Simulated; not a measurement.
Crystal: VO2.

```
CELL_PARAMETERS angstrom
2.93298 0.00000 0.00000
1.13605 7.27144 0.00000
1.28528 -0.00142 7.30289
ATOMIC_POSITIONS crystal
V 0.33290 0.81887 0.48142
V 0.82639 0.51852 0.81947
V 0.17361 0.48148 0.18053
V 0.66710 0.18113 0.51858
O 0.21481 0.63417 0.94617
O 0.82400 0.94611 0.36633
O 0.78519 0.36583 0.05383
O 0.17600 0.05389 0.63367
O 0.13002 0.29622 0.38050
O 0.51860 0.62102 0.29371
O 0.48140 0.37898 0.70629
O 0.86998 0.70378 0.61950
```

The cell comes from a database or a generator and needn't be the stable form of this composition.

* Program: an electronic-structure code
* Task: relaxation of cell and atoms
* Functional: revPBE
* Dispersion: D4
* Potentials or basis: built-in PAW
* Cutoff: 420 eV (not typed: the program's choice for these potentials)
* k mesh: 9 × 4 × 4
* Occupations: fermi-dirac, width 0.05 eV
* Spin: collinear spin, ferromagnetic start
* Starting moments: [2.0, 2.0, 2.0, 2.0, 0.0, 0.0, 0.0, 0.0, 0.0, 0.0, 0.0, 0.0] μB

At the start: volume 12.98 Å³/atom.

Q: Where does the relaxation end?

A: It ends after 12 steps and the volume is 11.79 Å³/atom (-9.1 %); space group I4/m (No. 87, to 0.05 Å); moment 4.00 μB per cell.

Step by step:
```tsv
step	energy change (eV)	largest force (eV/Å)	volume (Å³)
1	0.0000	0.6556	155.75
2	-0.3866	0.6354	148.80
3	-0.6524	0.5232	139.46
4	-0.6730	1.1945	142.49
5	-0.8030	0.1603	142.52
6	-0.8149	0.1565	142.16
7	-0.8254	0.0133	142.03
8	-0.8252	0.0057	142.09
9	-0.7954	0.0049	142.09
10	-0.7986	0.0086	141.48
11	-0.7985	0.0028	141.51
12	-0.7963	0.0028	141.51
```

Final structure:
```yaml
crystal:
  lattice:
    - [2.83060, 0.06400, 0.03502]
    - [1.25505, 7.09886, 0.01910]
    - [1.32759, 0.03222, 7.08729]
  atoms:
    - { symbol: V, position: [0.36404, 0.81579, 0.45613] }
    - { symbol: V, position: [0.82026, 0.54371, 0.81576] }
    - { symbol: V, position: [0.17974, 0.45629, 0.18424] }
    - { symbol: V, position: [0.63596, 0.18421, 0.54387] }
    - { symbol: O, position: [0.19900, 0.64535, 0.95670] }
    - { symbol: O, position: [0.84420, 0.95696, 0.35464] }
    - { symbol: O, position: [0.80100, 0.35465, 0.04330] }
    - { symbol: O, position: [0.15580, 0.04304, 0.64536] }
    - { symbol: O, position: [0.16075, 0.29420, 0.38431] }
    - { symbol: O, position: [0.54507, 0.61595, 0.29396] }
    - { symbol: O, position: [0.45493, 0.38405, 0.70604] }
    - { symbol: O, position: [0.83925, 0.70580, 0.61569] }
```

Caveat: the plane-wave basis is chosen anew once the cell has moved, so the energies of steps on either side of that aren't comparable; the pressure holds a Pulay correction of +0.6 GPa for the finite cutoff; pairwise dispersion overbinds metals, which lowers pressure and volume; the PAW data sets come from PBE, with cores solved anew for the run's functional, which leaves a small shift of forces and pressure.

Run time: the revPBE+D4 cell relaxation behind this (12 atoms in its input) needed 14 min (wall time) on 4 threads of Intel Xeon at 2.5 GHz (Skylake/Cascade Lake), with a peak memory of 1.4 GiB. Launch command: `dft run input.yaml --threads 4 --pin off --max-ram 11264MiB --backend cpu --events-out ev --progress --plain --runs-dir out`. The host was shared with other jobs. The program was a development build.
